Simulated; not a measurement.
# ZrCl$_{2}$: one input, then a changed one

The geometry is COD entry 1530902, unchecked; take it as a test cell.

First run: DFT, LDA, PAW with the program's default frozen-core files, scalar-relativistic.

Command: `dft run input.yaml --threads 1 --pin off --max-ram 3072MiB --backend cpu --events-out ev --progress --plain --runs-dir out` The run took about 24 s on 1 thread of a shared machine.

```yaml
crystal:
  lattice:
    - [1.691, 0.9762993052, 6.46]
    - [-1.691, 0.9762993052, 6.46]
    - [0.0, -1.9525986104, 6.46]
  atoms:
    - { symbol: Zr, position: [0.0, 0.0, 0.0] }
    - { symbol: Cl, position: [0.421, 0.421, 0.421] }
    - { symbol: Cl, position: [0.246, 0.246, 0.246] }
kpoints:
  mp_grid: { grid: [9, 9, 9] }
scf:
  occupations: { method: fermi_dirac, width: 0.02 }
hamiltonian:
  xc: lda
  pseudopotentials: { kind: paw }
output:
  forces: true
  stress: true
  efg: { contact_densities: true }
relax:
  f_tol: 0.005
  max_steps: 80
  cell: {}
```

Result: converged; relaxed volume 20.204 Å³/atom; 35 SCF iterations in all.

The input is then changed:

```diff
@@ -13,6 +13,7 @@
   occupations: { method: fermi_dirac, width: 0.02 }
 hamiltonian:
-  xc: lda
+  xc: r2scan
   pseudopotentials: { kind: paw }
+  dispersion: d3bjatm
 output:
   forces: true
```

Problem. What does the second run give?

Solution. It converged; relaxed volume 21.596 Å³/atom; 28 SCF iterations in all.

The results part of its log:

```
basis re-selected at this cell: Δ(F+E_penalty+E_count) = -1.897e-4 eV, ΔP = +0.001 GPa vs the last step (what re-selecting the basis moved, of the pressure what is left beyond the Pulay correction that the steps carried, after the strain that the cell walked since its last selection, with what the two solves' SCF thresholds leave and, on support functions, any second-order correction that the steps lacked; it is no measure of the basis error at this ecutwfc). This SCF's stress stands 1.13e-2 GPa from its target on what of the cell is left free (relax.cell.stress_tol is 5.00e-2 GPa) and its largest allowed force component is 2.84e-3 eV/Å (relax.f_tol is 5.00e-3 eV/Å): within both
SCF converged after 5 iterations
Free energy (F): -6368.342325 eV
Harris-Foulkes:  -6368.342325 eV  (|F-HF|=8.19e-12)
Internal energy: -6368.342325 eV  (E = F + TS)
E sigma→0 (E₀):  -6368.342325 eV
Fermi energy:    9.826082 eV
--- Per-component energies (eV) ---
  E_band       = -177.024804
  E_kinetic    = 657.027866
  E_local      = -1470.723807  (includes V_loc(G=0)·N_el)
  E_nonlocal   = 135.778933
  E_hartree    = 513.824896
  E_xc         = -365.285599
  E_vxc        = -481.594992  (∫ρ·V_xc dr)
  E_paw        = -4303.850965  (= ΣΔE_a)
  E_vpaw       = -71.206178  (= ΣTr[D̂ρ^β])
  E_aug_tail   = 0.000080  (compensation charges beyond the density's cutoff)
  E_vtau       = 26.043489  (kinetic-family band-sum trace: ∫τ·v_τ [+ j·A + Jᵃ·Aᵃ] dr)
  E_ewald      = -1534.281644
  E_disp       = -0.394530  (pairwise vdW)
  E_core_change = -0.437555  (= ΣΔE_core)
  E_smearing   = -0.000000  (= −TS)
  E_closure    = -0.000000  (closes the sum)
  Σ components = -6368.342325   (vs F -6368.342325, Δ=0.00e0)
--- Forces (eV/Å), atoms counted from 1 ---
  atom   1  Zr    -0.00000000    -0.00000000    -0.00038948
  atom   2  Cl    -0.00000000    -0.00000000    -0.00245273
  atom   3  Cl    -0.00000000    -0.00000000     0.00284382
  max |Σ_I F_I| component: 1.61e-6 eV/Å
--- Stress (GPa, compression-positive) ---
        0.011310       0.000000      -0.000000
        0.000000       0.011310       0.000000
       -0.000000       0.000000       0.006580
  P = ⅓ Tr σ = 0.0097 GPa (0.097 kbar)
--- PAW observables at the nuclei: V_zz in 10²¹ V/m², potentials from the cell's mean, atoms counted from 1 ---
  atom   1  Zr V_zz =    +2.414860   η = 0.0000   by run symmetry: allowed
            electrostatic potential = -5921.219226 V   contact ρ = 490144.908694 e/Å³
  atom   2  Cl V_zz =    +0.574476   η = 0.0000   by run symmetry: allowed
            electrostatic potential = -1776.572464 V   contact ρ = 24061.229408 e/Å³
  atom   3  Cl V_zz =    +0.518821   η = 0.0000   by run symmetry: allowed
            electrostatic potential = -1776.573413 V   contact ρ = 24061.212649 e/Å³
--- Relaxed structure (4 steps of the walk, 4 accepted, 1 SCFs on fresh bases) ---
  F+E_penalty+E_count = -6368.34232544 eV   max|allowed force component| = 2.843e-3 eV/Å   (the final SCF, on the basis selected at the relaxed cell)
  cell:  # Å, volume = 64.7887 Å³
    - [1.6961292128420888, 0.9792606576147675, 6.5011589795300475]
    - [-1.6961292128420888, 0.9792606576147675, 6.5011589795300475]
    - [-3.954592161940864e-33, -1.958521315229535, 6.5011589795300475]
  atoms:
    - { symbol: Zr, position: [0.00010729491692662432, 0.00010729491692662432, 0.00010729491692662434] }
    - { symbol: Cl, position: [0.42114981961502274, 0.42114981961502274, 0.42114981961502274] }
    - { symbol: Cl, position: [0.24574288546805076, 0.24574288546805076, 0.24574288546805076] }
```
